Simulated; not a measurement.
The system is Nb2O5.

```
Nb O
1.0
     3.09110   -2.62631    0.00000
     3.09110    2.62631    0.00000
    -2.80016    0.00000    5.13074
Nb O
2 5
Direct
  0.15030 0.22909 0.29506
  0.77091 0.84970 0.70494
  0.36268 0.79107 0.35373
  0.76211 0.88408 0.03605
  0.11592 0.23789 0.96395
  0.20893 0.63732 0.64627
  0.71714 0.28286 0.50000
```

The cell comes from a database or a generator and needn't be the stable form of this composition.

```yaml
Program: an electronic-structure code
Task: relaxation of cell and atoms
Functional: PBEsol
Potentials_or_basis: built-in PAW
Cutoff: "420 eV (not typed: the program's choice for these potentials)"
k_mesh: 7 × 7 × 5
Occupations: fermi-dirac, width 0.05 eV
Spin: no spin polarisation
```

At the start: volume 11.90 Å³/atom.

Q: How do energy, volume and symmetry change on relaxing?

A: It ends after 14 steps and the volume is 11.01 Å³/atom (-7.5 %); space group C2 (No. 5, to 0.05 Å).

Step by step:
```tsv
step	energy change (eV)	largest force (eV/Å)	volume (Å³)
1	0.0000	0.8971	83.30
2	-0.1793	0.2795	77.67
3	-0.1855	0.2132	78.57
4	-0.1893	0.0723	78.46
5	-0.1947	0.0639	77.84
6	-0.1959	0.0205	77.73
7	-0.1965	0.0139	77.64
8	-0.1964	0.0035	77.66
9	-0.1779	0.0046	77.66
10	-0.1814	0.0099	77.13
11	-0.1813	0.0048	77.15
12	-0.1789	0.0048	77.15
13	-0.1793	0.0082	77.09
14	-0.1790	0.0082	77.09
```

Final structure:
```yaml
crystal:
  lattice:
    - [2.97989, -2.54468, 0.00805]
    - [2.97989, 2.54468, 0.00805]
    - [-2.68606, 0.00000, 5.07573]
  atoms:
    - { symbol: Nb, position: [0.14861, 0.23379, 0.29255] }
    - { symbol: Nb, position: [0.76621, 0.85139, 0.70745] }
    - { symbol: O, position: [0.36244, 0.78179, 0.34907] }
    - { symbol: O, position: [0.75744, 0.88788, 0.04042] }
    - { symbol: O, position: [0.11212, 0.24256, 0.95958] }
    - { symbol: O, position: [0.21821, 0.63756, 0.65093] }
    - { symbol: O, position: [0.72296, 0.27704, 0.50000] }
```

Caveat: the plane-wave basis is chosen anew once the cell has moved, so the energies of steps on either side of that aren't comparable; the pressure holds a Pulay correction of +0.8 GPa for the finite cutoff; the PAW data sets come from PBE, with cores solved anew for the run's functional, which leaves a small shift of forces and pressure.

Timing: the PBEsol cell relaxation behind this (7 atoms in its input) took 1.7 min of wall time on 4 threads of Arm Neoverse V1, with a peak memory of 0.49 GiB. Command: `dft run input.yaml --threads 4 --pin off --max-ram 11264MiB --backend cpu --events-out ev --progress --plain --runs-dir out`. The host was shared with other jobs. The program was a development build.
